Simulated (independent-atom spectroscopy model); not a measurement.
Calculated for a thin film: kinematic factor at the mean atomic weight, Rutherford cross section in the laboratory frame with L'Ecuyer screening, area = atoms × cross section. Energy loss, isotope splitting and nuclear resonances are left out, resolution is ideal, and atoms about as light as the ion give no peak. Conditions: 2 MeV ⁴He ions, scattering angle 170°.

Problem. Which composition gives this spectrum?

```tsv
energy (keV)	relative intensity
623	1.4
1668	100.0
1765	97.1
```

In this model the signal per atom, relative to the largest, is 0.0149 for the peak at 623, 0.515 for the peak at 1668, 1.00 for the peak at 1765.

A. Sr₂IN
B. Sr₂I₂N
C. Sr₄I₃N
D. Sr₂IN₃

Solution. A. Assignments: 623 N, 1668 Sr, 1765 I. Intensity over signal per atom gives N 1.4/0.0149 ≈ 97, Sr 100.0/0.515 ≈ 190, I 97.1/1.00 ≈ 97, in the ratio 1 : 2 : 1.
